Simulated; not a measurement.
# SrCl2: the effect of functional

SrCl2:

```
Sr Cl
1.0
     0.00000    3.48835    3.48835
     3.48835    0.00000    3.48835
     3.48835    3.48835    0.00000
Sr Cl
1 2
Direct
  0.00000 0.00000 0.00000
  0.75000 0.75000 0.75000
  0.25000 0.25000 0.25000
```

Alike in all runs:

```yaml
Program: an electronic-structure code
Task: band structure
Potentials_or_basis: all-electron LAPW, scalar-relativistic
Basis_error_allowed: 0.002 eV/atom
k_mesh: 7 × 7 × 7
Occupations: fermi-dirac, width 0.05 eV
Spin: no spin polarisation
```

| functional | cutoff | gap on the mesh (eV) | pressure (GPa) |
| --- | --- | --- | --- |
| PBEsol | 143 eV (chosen from the basis error) | 5.18 | -1.1 |
| LDA | 143 eV (chosen from the basis error) | 4.92 | -2.8 |
| r2SCAN | 144 eV (chosen from the basis error) | ? | ? |

Question: What does the run with functional r2SCAN give?

Answer: gap on the mesh 6.00 eV; pressure 0.3 GPa.

A k mesh can miss the band edges.

Runs at the PBE level aren't shown here.

Wall time of the runs with 3 atoms in the input: PBEsol band structure, 4.7 s; LDA band structure, 4.8 s; r2SCAN band structure, 5.9 s. They ran on 2 threads of Arm Neoverse V2. The times give a sense of scale, and aren't a controlled comparison. The hosts were shared, and the program was a development build.
